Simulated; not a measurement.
## Structures of TiH2: which is lowest?

Plane-wave DFT with scalar-relativistic PAW potentials, cutoff 500 eV, Γ-centred meshes chosen by cell and gap, Gaussian smearing with energies taken to zero width. Every cell was relaxed (cell and atoms) in a run of its own, within the symmetry of its start. Functional: r2SCAN.

Relaxed structures (starts from databases or built by putting these elements on another compound's sites):
A. I4/mmm, 3 atoms in the computed cell, a = 3.195 Å, c = 4.174 Å; sites (symmetry × multiplicity) Ti 4/mmm × 2, H -4m2 × 4; start: database
B. Fm-3m, 3 atoms in the computed cell, a = 4.405 Å; sites (symmetry × multiplicity) Ti m-3m × 4, H -43m × 8; start: built

**Question.** Rank them by energy. Could pressure change the order?

**Answer.**
```tsv
structure	group	E − E(lowest) (meV/atom)	V (Å³/atom)	gap on mesh (eV)
A	I4/mmm	0.0	7.10	0.00
B	Fm-3m	3.8	7.12	0.00
```

A and B are level within the 5 meV/atom that separate runs leave open. The two lowest differ in volume by under 3 %, too little for a first-order estimate of what pressure does to that pair (other pairs aren't weighed here). Other structures may lie lower than all of these, and vibrations aren't counted.

Time and hardware: of two timed runs behind this (r2SCAN cell relaxation; inputs of 3 atoms), the shorter took 15 s of wall time and the longer 64 s, on one thread of Arm Neoverse V2. Launch command: `dft run input.yaml --threads 1 --pin off --max-ram 2560MiB --backend cpu --events-out ev --progress --plain --runs-dir out`. The hosts were shared, and the program was a development build.
